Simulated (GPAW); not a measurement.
# Zn (P6_3/mmc) in GPAW: settings compared

Aim: see how the results for Zn move with the level of theory and the settings. Levels: PBE, revPBE+D3(BJ), RPBE+D4, rSCAN, r2SCAN. Tasks: single point, relaxation of cell and atoms.

All numbers are computed with GPAW 26.7.0; they aren't measurements. Logs are shortened: lines on timing, memory, paths and dates and some standing lists are left out, and cuts for length are marked. The log counts tension as positive stress, the text compression.

**1. The structure**

The structure is hexagonal, space group P6_3/mmc (No. 194). The conventional cell has a = 2.670 Å, b = 2.670 Å, c = 4.966 Å, α = 90.00°, β = 90.00°, γ = 120.00°. Zn (site symmetry -6m2) is surrounded by 12 Zn at 2.67 to 2.92 Å.

**2. Single point, PBE**

Contents of run.py:

```python
from ase.dft.bandgap import bandgap
from ase.io import write
from ase.spacegroup import crystal
from ase.units import GPa
from gpaw import GPAW, PW

# Zn 2c
atoms = crystal(['Zn'],
                basis=[[0.6666666667, 0.3333333333, 0.75]],
                spacegroup=194, setting=1,  # P6_3/mmc
                cellpar=[2.67, 2.67, 4.966, 90.0, 90.0, 120.0],
                primitive_cell=True)

calc = GPAW(mode=PW(600),
            xc='PBE',
            kpts={'size': (18, 18, 9), 'gamma': True},
            occupations={'name': 'fermi-dirac', 'width': 0.05},
            nbands=21,
            convergence={'density': 1e-05, 'energy': 1e-05},
            maxiter=50,
            txt='gpaw.txt')
atoms.calc = calc
energy = atoms.get_potential_energy()
forces = atoms.get_forces()
stress = atoms.get_stress()
calc.write('gs.gpw')
write('result.traj', atoms)
print(f'Energy: {energy:.6f} eV')
print('Forces (eV/A):')
print(forces.round(4))
print('Stress (GPa):', (stress / GPa).round(3))
print('Fermi level:', round(calc.get_fermi_level(), 4), 'eV')
print(f'Gap: {bandgap(calc)[0]:.4f} eV, direct: {bandgap(calc, direct=True)[0]:.4f} eV')
```

Potentials or basis: GPAW PAW data sets (gpaw-data 1.2.1), pw.

Run with:

```console
OMP_NUM_THREADS=1 python run.py
```

gpaw.txt:

```text
__  _  _
 | _ |_)|_||  |
 |__||  | ||/\| - 26.7.0

Input parameters:
  mode=PW(ecut=600.0),
  convergence={'density': 1e-05, 'energy': 1e-05},
  kpts=MonkhorstPack(size=(18, 18, 9), gamma=True),
  maxiter=50,
  nbands=21,
  occupations=Occupations(name='fermi-dirac', width=0.05),
  xc=XC(name='PBE')

Diagonalizing LCAO Hamiltonian
Converting LCAO to pw mode

          Zn

        Zn

Atoms  # Å, Bohr magnetons
|   | symbol |         x |        y |        z |    initial magnetic moments |
|---|--------|-----------|----------|----------|-----------------------------|
| 0 |     Zn |  1.335000 | 0.770763 | 3.724500 | ( 0.0000,  0.0000,  0.0000) |
| 1 |     Zn | -0.000000 | 1.541525 | 1.241500 | ( 0.0000,  0.0000,  0.0000) |

Unit cell  # Å
| periodic |         x |        y |        z |  lengths |     angles |
|----------|-----------|----------|----------|----------|------------|
|      yes |  2.670000 | 0.000000 | 0.000000 | 2.670000 |  90.000000 |
|      yes | -1.335000 | 2.312288 | 0.000000 | 2.670000 |  90.000000 |
|      yes |  0.000000 | 0.000000 | 4.966000 | 4.966000 | 120.000000 |

Number of symmetries: 12
Symmetry operations  # r_c * U_cc + t_c -> r_c
|    | kind |            matrix            |
|----|------|------------------------------|
|  0 |  σ   |  1, 1, 0,  0,-1, 0,  0, 0, 1 |
|  1 |  S6  |  1, 1, 0, -1, 0, 0,  0, 0,-1 |
|  2 |  E   |  1, 0, 0,  0, 1, 0,  0, 0, 1 |
|  3 |  C2  |  1, 0, 0, -1,-1, 0,  0, 0,-1 |
|  4 |  C2  |  0, 1, 0,  1, 0, 0,  0, 0,-1 |
|  5 |  C3  |  0, 1, 0, -1,-1, 0,  0, 0, 1 |
|  6 |  S6  |  0,-1, 0,  1, 1, 0,  0, 0,-1 |
|  7 |  σ   |  0,-1, 0, -1, 0, 0,  0, 0, 1 |
|  8 |  σ   | -1, 0, 0,  1, 1, 0,  0, 0, 1 |
|  9 |  i   | -1, 0, 0,  0,-1, 0,  0, 0,-1 |
| 10 |  C3  | -1,-1, 0,  1, 0, 0,  0, 0, 1 |
| 11 |  C2  | -1,-1, 0,  0, 1, 0,  0, 0,-1 |

BZ-sampling:
  Number of BZ points: 2916
  Number of IBZ points: 293

  Monkhorst-Pack size: [18, 18, 9]
  Monkhorst-Pack shift: [0.027777777777777776, 0.027777777777777776, 0.0]

K-points  # in reciprocal-cell coordinates
|     |                                coordinates |     weight |
|-----|--------------------------------------------|------------|
|   0 | ( -0.00000000,  -0.00000000,   0.00000000) | 0.00034294 |
|   1 | ( -0.00000000,  -0.00000000,   0.11111111) | 0.00068587 |
|   2 | ( -0.00000000,  -0.00000000,   0.22222222) | 0.00068587 |
|   3 | ( -0.00000000,  -0.00000000,   0.33333333) | 0.00068587 |
|   4 | ( -0.00000000,  -0.00000000,   0.44444444) | 0.00068587 |
|   5 | (  0.05555556,  -0.00000000,  -0.44444444) | 0.00205761 |
|   6 | (  0.05555556,  -0.00000000,  -0.33333333) | 0.00205761 |
|   7 | (  0.05555556,  -0.00000000,  -0.22222222) | 0.00205761 |
|   8 | (  0.05555556,  -0.00000000,  -0.11111111) | 0.00205761 |
|   9 | (  0.05555556,  -0.00000000,   0.00000000) | 0.00205761 |
| ... |                                            |            |
| 292 | (  0.50000000,   0.50000000,   0.44444444) | 0.00205761 |

Plane wave coefficients: 1064
Cutoff: 600.0 eV

Spin-components: 1 (collinear spins)
Bands:           21
Projectors:      12
Spin-degeneracy: 2
Datatype:        complex128

Parallelization:
  kpt:    1
  domain: 1
  band:   1

Density:
  Valence electrons: 24.0
  Components: 1
  Grid points: [16 16 30]
  Charge: 0.0  # |e|

Potential:
  Grid points: [16 16 30]

species:
  Zn:
    name:    Zinc
    Z:       30.0
    valence: 12
    core:    18
    charge:  0.0  # [|e|]
    compensation charges:
      type: gauss
      rc: 0.37  # [Å]
      lmax: 2
    cutoffs:
      filter: 2.14  # [Å]
      core: 2.28  # [Å]
    projectors
    | kind |    occ | energy [eV] | rcut [Å] |
    |------|--------|-------------|----------|
    |   4s |  2.000 |      -5.977 |    1.286 |
    |   4p |  0.000 |      -1.117 |    1.270 |
    |   3d | 10.000 |     -10.142 |    1.180 |
    |    s |        |      21.234 |    1.286 |
    |    p |        |      26.095 |    1.270 |
    |    d |        |      17.070 |    1.180 |

    Using partial waves for Zn as LCAO basis

Reference energy: -97722.653306  # eV

eigensolver:
  PPCG
  Converge bands: occupied
  niter=2

density mixing:
  MSR1-Mixer
  Pratt-step length: 0.05
  Maximum mixing coefficient: 0.75
  Old densities: 10
  SVD Regularization: 0.005
  Good broyden scale: 1.0
  Trust region scale: 1.0
  Backstep threshold: 4.0
  History deletion threshold: 6.0
  Fourier metric: weight=20.0, sigma=0.015

occupation numbers:
  Fermi-Dirac:
    width: 0.0500  # eV

poisson solver:
  ecut: 4800.0  # eV

xc functional:
  name: PBE with 2 nearest neighbor stencil

convergence criteria:
- Maximum integral of absolute [dens]ity change: 1e-05 electrons / valence electron
- Maximum [total energy] change in last 3 cyles: 1e-05 eV / valence electron
- Maximum integral of absolute [eigenst]ate change: 4e-08 eV^2 / valence electron
maximum number of iterations: 50

SCF iterations
|iter     | |      energy | eigst |  dens |
|---------|-|-------------|-------|-------|
|iter:   1| |   -2.536612 | +0.21 |       |
|iter:   2| |   -2.487749 | -2.69 | -1.40 |
|iter:   3| |   -2.374641 | -1.74 | -1.45 |
|iter:   4| |   -2.379993 | -3.08 | -1.90 |
|iter:   5| |   -2.381243 | -3.11 | -2.26 |
|iter:   6| |   -2.381314 | -4.88 | -3.63 |
|iter:   7| |   -2.381331c| -5.63 | -3.77 |
|iter:   8| |   -2.381331c| -7.21 | -4.44 |
|iter:   9| |   -2.381331c| -7.98c| -4.87 |
|iter:  10| |   -2.381331c| -7.61c| -5.56c|

Converged in 10 steps
Energy contributions relative to reference atoms: (reference = -97722.653306)

Energy contributions:
  Kinetic:          -3.471696
  Coulomb:           6.486656
  Zero:             -0.052296
  External:          0.000000
  Xc:               -5.342358
  Entropy:          -0.003272
  Spinorbit:         0.000000
  ----------------------------
  Free energy:      -2.382968
  Extrapolated:     -2.381331

dipole moment: (-0.000000, -0.000000, -0.000000)  # |e|*Ang

Fermi level: 6.692
Eigenvalues  # (at kpt = [-0.000, -0.000, 0.000])
| band index |      eig [eV] | occ [0-2] |
|------------|---------------|-----------|
|          0 |        -3.750 |     2.000 |
|        ... |               |           |
|          5 |        -0.999 |     2.000 |
|          6 |        -0.999 |     2.000 |
|          7 |        -0.674 |     2.000 |
|          8 |        -0.674 |     2.000 |
|          9 |        -0.472 |     2.000 |
|         10 |        -0.472 |     2.000 |
|         11 |         2.977 |     2.000 |
|         12 |         3.528 |     2.000 |
|         13 |        20.009 |     0.000 |
|         14 |        23.535 |     0.000 |
|         15 |        23.889 |     0.000 |
|         16 |        23.889 |     0.000 |
|         17 |        25.482 |     0.000 |
|         18 |        25.482 |     0.000 |
|         19 |        25.580 |     0.000 |
|         20 |        26.777 |     0.000 |

No gap
No difference between direct/indirect transitions

Forces  # eV/Ang
|        x |       y |        z |
|----------|---------|----------|
| -0.00000 | 0.00000 |  0.00004 |  # Zn   0
|  0.00000 | 0.00000 | -0.00004 |  # Zn   1

Stress tensor  # eV/Ang^3
|        x |         y |         z |
|----------|-----------|-----------|
| 0.012856 |  0.000000 |  0.000000 |
| 0.000000 |  0.012856 | -0.000000 |
| 0.000000 | -0.000000 | -0.003777 |

# Writing to gs.gpw (mode='')
```

stdout:

```text
Energy: -2.381331 eV
Forces (eV/A):
[[-0.  0.  0.]
 [ 0.  0. -0.]]
Stress (GPa): [ 2.06   2.06  -0.605 -0.     0.     0.   ]
Fermi level: 6.692 eV
Gap: 0.0000 eV, direct: 0.0000 eV
```

Wall time 1.8 min (1 thread of Arm Neoverse V1, shared host); peak memory 0.28 GiB.

Results:

```yaml
Free_energy: -2.3830 eV
Pressure: -1.2 GPa
Band_gap_on_the_k_mesh: none (metal or under the smearing width)
```

Levels at points of the mesh, in eV from the Fermi level:
```
           k point  band 9  band 10  band 11  band 12  band 13  band 14  band 15  band 16
(0.00, 0.00, 0.00)   -7.37    -7.16    -7.16    -3.72    -3.16    13.32    16.84    17.20
(0.50, 0.50, 0.00)   -6.99    -6.97    -2.92    -2.26     2.47     3.41     3.92     5.55
```

**3. Relaxation of cell and atoms, revPBE+D3(BJ)**

Contents of run.py:

```python
from ase.calculators.mixing import SumCalculator
from ase.filters import FrechetCellFilter
from ase.io import read, write
from ase.optimize import BFGS
from dftd3.ase import DFTD3
from gpaw import GPAW, PW

atoms = read('Zn.xyz')

calc = GPAW(mode=PW(600),
            xc='revPBE',
            kpts={'size': (8, 8, 4), 'gamma': True},
            occupations={'name': 'fermi-dirac', 'width': 0.05},
            nbands=21,
            convergence={'density': 1e-05, 'energy': 1e-05},
            maxiter=150,
            txt='gpaw.txt')
atoms.calc = SumCalculator([calc, DFTD3(method='revpbe', damping='d3bj')])
opt = BFGS(FrechetCellFilter(atoms), trajectory='relax.traj', logfile='-')
done = opt.run(fmax=0.02, steps=100)
calc.write('gs.gpw')
write('result.traj', atoms)
print('Converged:', done)
print('Cell:', atoms.cell.cellpar().round(4))
print('Volume:', round(atoms.get_volume(), 4))
print(atoms.get_scaled_positions().round(5))
```

Contents of Zn.xyz:

```xyz
2
Lattice="2.6700000000 0.0000000000 0.0000000000 -1.3350000000 2.3122878281 0.0000000000 0.0000000000 0.0000000000 4.9660000000" Properties=species:S:1:pos:R:3 pbc="T T T"
Zn     1.3350000001      0.7707626093      3.7245000000
Zn    -0.0000000001      1.5415252188      1.2415000000
```

Potentials or basis: the program's PAW data sets (release 1.2.1) made for this functional, pw.

Run with:

```console
OMP_NUM_THREADS=1 python run.py
```

gpaw.txt:

```text
__  _  _
 | _ |_)|_||  |
 |__||  | ||/\| - 26.7.0

Input parameters:
  mode=PW(ecut=600.0),
  convergence={'density': 1e-05, 'energy': 1e-05},
  kpts=MonkhorstPack(size=(8, 8, 4), gamma=True),
  maxiter=150,
  nbands=21,
  occupations=Occupations(name='fermi-dirac', width=0.05),
  xc=XC(name='revPBE')

Diagonalizing LCAO Hamiltonian
Converting LCAO to pw mode

          Zn

        Zn

Atoms  # Å, Bohr magnetons
|   | symbol |         x |        y |        z |    initial magnetic moments |
|---|--------|-----------|----------|----------|-----------------------------|
| 0 |     Zn |  1.335000 | 0.770763 | 3.724500 | ( 0.0000,  0.0000,  0.0000) |
| 1 |     Zn | -0.000000 | 1.541525 | 1.241500 | ( 0.0000,  0.0000,  0.0000) |

Unit cell  # Å
| periodic |         x |        y |        z |  lengths |     angles |
|----------|-----------|----------|----------|----------|------------|
|      yes |  2.670000 | 0.000000 | 0.000000 | 2.670000 |  90.000000 |
|      yes | -1.335000 | 2.312288 | 0.000000 | 2.670000 |  90.000000 |
|      yes |  0.000000 | 0.000000 | 4.966000 | 4.966000 | 120.000000 |

Number of symmetries: 12
Symmetry operations  # r_c * U_cc + t_c -> r_c
|    | kind |            matrix            |
|----|------|------------------------------|
|  0 |  σ   |  1, 1, 0,  0,-1, 0,  0, 0, 1 |
|  1 |  S6  |  1, 1, 0, -1, 0, 0,  0, 0,-1 |
|  2 |  E   |  1, 0, 0,  0, 1, 0,  0, 0, 1 |
|  3 |  C2  |  1, 0, 0, -1,-1, 0,  0, 0,-1 |
|  4 |  C2  |  0, 1, 0,  1, 0, 0,  0, 0,-1 |
|  5 |  C3  |  0, 1, 0, -1,-1, 0,  0, 0, 1 |
|  6 |  S6  |  0,-1, 0,  1, 1, 0,  0, 0,-1 |
|  7 |  σ   |  0,-1, 0, -1, 0, 0,  0, 0, 1 |
|  8 |  σ   | -1, 0, 0,  1, 1, 0,  0, 0, 1 |
[... 187 lines left out ...]
Atoms  # Å, Bohr magnetons
|   | symbol |         x |        y |        z |    initial magnetic moments |
|---|--------|-----------|----------|----------|-----------------------------|
| 0 |     Zn |  1.330088 | 0.767926 | 3.700171 | ( 0.0000,  0.0000,  0.0000) |
| 1 |     Zn | -0.000000 | 1.535853 | 1.233391 | ( 0.0000,  0.0000,  0.0000) |

Unit cell  # Å
| periodic |         x |         y |        z |  lengths |     angles |
|----------|-----------|-----------|----------|----------|------------|
|      yes |  2.660175 | -0.000000 | 0.000000 | 2.660175 |  90.000000 |
|      yes | -1.330088 |  2.303779 | 0.000000 | 2.660175 |  90.000000 |
|      yes |  0.000000 |  0.000000 | 4.933561 | 4.933561 | 120.000000 |

Number of symmetries: 12
Symmetry operations  # r_c * U_cc + t_c -> r_c
|    | kind |            matrix            |
|----|------|------------------------------|
|  0 |  σ   |  1, 1, 0,  0,-1, 0,  0, 0, 1 |
|  1 |  S6  |  1, 1, 0, -1, 0, 0,  0, 0,-1 |
|  2 |  E   |  1, 0, 0,  0, 1, 0,  0, 0, 1 |
|  3 |  C2  |  1, 0, 0, -1,-1, 0,  0, 0,-1 |
|  4 |  C2  |  0, 1, 0,  1, 0, 0,  0, 0,-1 |
|  5 |  C3  |  0, 1, 0, -1,-1, 0,  0, 0, 1 |
|  6 |  S6  |  0,-1, 0,  1, 1, 0,  0, 0,-1 |
|  7 |  σ   |  0,-1, 0, -1, 0, 0,  0, 0, 1 |
|  8 |  σ   | -1, 0, 0,  1, 1, 0,  0, 0, 1 |
[... 1436 lines left out ...]
Stress tensor  # eV/Ang^3
|         x |         y |         z |
|-----------|-----------|-----------|
| -0.133053 | -0.000000 | -0.000000 |
| -0.000000 | -0.133053 |  0.000000 |
| -0.000000 |  0.000000 | -0.039700 |

Forces  # eV/Ang
|        x |       y |        z |
|----------|---------|----------|
| -0.00000 | 0.00000 | -0.00006 |  # Zn   0
|  0.00000 | 0.00000 |  0.00006 |  # Zn   1

Interpolating wave functions to new cell

          Zn
[... 196 lines left out ...]
Stress tensor  # eV/Ang^3
|         x |         y |         z |
|-----------|-----------|-----------|
| -0.070028 | -0.000000 |  0.000000 |
| -0.000000 | -0.070028 | -0.000000 |
| -0.000000 | -0.000000 | -0.045504 |

Forces  # eV/Ang
|       x |       y |        z |
|---------|---------|----------|
| 0.00000 | 0.00000 |  0.00003 |  # Zn   0
| 0.00000 | 0.00000 | -0.00003 |  # Zn   1

Interpolating wave functions to new cell

          Zn
[... 195 lines left out ...]
Stress tensor  # eV/Ang^3
|         x |         y |         z |
|-----------|-----------|-----------|
| -0.053353 | -0.000000 |  0.000000 |
| -0.000000 | -0.053353 |  0.000000 |
|  0.000000 |  0.000000 | -0.087434 |

Forces  # eV/Ang
|        x |       y |        z |
|----------|---------|----------|
| -0.00000 | 0.00000 | -0.00002 |  # Zn   0
|  0.00000 | 0.00000 |  0.00002 |  # Zn   1

Interpolating wave functions to new cell

          Zn
[... 195 lines left out ...]
Stress tensor  # eV/Ang^3
|         x |         y |         z |
|-----------|-----------|-----------|
| -0.063380 | -0.000000 |  0.000000 |
| -0.000000 | -0.063380 | -0.000000 |
|  0.000000 | -0.000000 | -0.064874 |

Forces  # eV/Ang
|        x |       y |        z |
|----------|---------|----------|
|  0.00000 | 0.00000 |  0.00005 |  # Zn   0
| -0.00000 | 0.00000 | -0.00005 |  # Zn   1

Interpolating wave functions to new cell

          Zn
[... 201 lines left out ...]
Forces  # eV/Ang
|        x |        y |        z |
|----------|----------|----------|
|  0.00000 |  0.00000 |  0.00002 |  # Zn   0
| -0.00000 | -0.00000 | -0.00002 |  # Zn   1

# Writing to gs.gpw (mode='')
```

stdout:

```text
Step          Energy          fmax
BFGS:    0       -3.262648        0.917506
BFGS:    1       -3.281071        0.882090
BFGS:    2       -3.344803        0.675753
BFGS:    3       -3.356441        0.395428
BFGS:    4       -3.369788        0.479543
BFGS:    5       -3.336621        0.351901
BFGS:    6       -3.399134        0.215256
BFGS:    7       -3.271566        0.854500
BFGS:    8       -3.403621        0.265291
BFGS:    9       -3.398037        0.297086
BFGS:   10       -3.407646        0.035778
BFGS:   11       -3.407720        0.018564
Converged: True
Cell: [  2.6702   2.6702   4.441   90.      90.     120.    ]
Volume: 27.4225
[[0.66667 0.33333 0.75   ]
 [0.33333 0.66667 0.25   ]]
```

Run time: 2.1 min. Hardware: 1 thread of Arm Neoverse V1, shared host; peak memory 0.23 GiB.

Results:

| Property | Result |
| --- | --- |
| Free energy | -3.4083 eV |
| Relaxed volume | 13.71 Å³/atom |
| Relaxed cell | a = 2.670 Å, b = 2.670 Å, c = 4.441 Å, α = 90.00°, β = 90.00°, γ = 120.00° |
| Space group after relaxing (to 0.05 Å) | P6_3/mmc (No. 194) |
| Energy gained by relaxing | 72.5 meV/atom |
| Ionic steps | 12 |
| Pressure after relaxing | -0.2 GPa |
| Band gap on the k mesh | none (metal or under the smearing width) |
| Dispersion energy per atom | -0.865 eV |

The path:
| step | energy change (eV) | largest force (eV/Å) | pressure (GPa) | volume (Å³) |
| --- | --- | --- | --- | --- |
| 1 | 0.0000 | 0.0000 | -6.79 | 30.66 |
| 2 | -0.0184 | 0.0000 | -6.05 | 30.24 |
| 3 | -0.0822 | 0.0001 | 4.28 | 26.52 |
| 4 | -0.0938 | 0.0001 | 1.47 | 27.21 |
| 5 | -0.1071 | 0.0000 | 0.24 | 27.42 |
| 6 | -0.0740 | 0.0000 | -1.85 | 28.05 |
| 7 | -0.1365 | 0.0000 | -0.86 | 27.64 |
| 8 | -0.0089 | 0.0001 | 5.37 | 26.92 |
| 9 | -0.1410 | 0.0000 | -0.56 | 27.54 |
| 10 | -0.1354 | 0.0000 | -0.18 | 27.46 |
| 11 | -0.1450 | 0.0000 | -0.31 | 27.46 |
| 12 | -0.1451 | 0.0000 | -0.17 | 27.42 |

Final structure:
```
Zn
1.0
     2.67024    0.00000    0.00000
    -1.33512    2.31249    0.00000
     0.00000    0.00000    4.44095
Zn
2
Direct
  0.66667 0.33333 0.75000
  0.33333 0.66667 0.25000
```

Caveat: the real-space grid changes only in steps as the cell moves; the volume moved by -11 % from the deposited cell, more than functionals usually miss; pairwise dispersion overbinds metals, which lowers pressure and volume.

(Continued in part 2 of 2.)
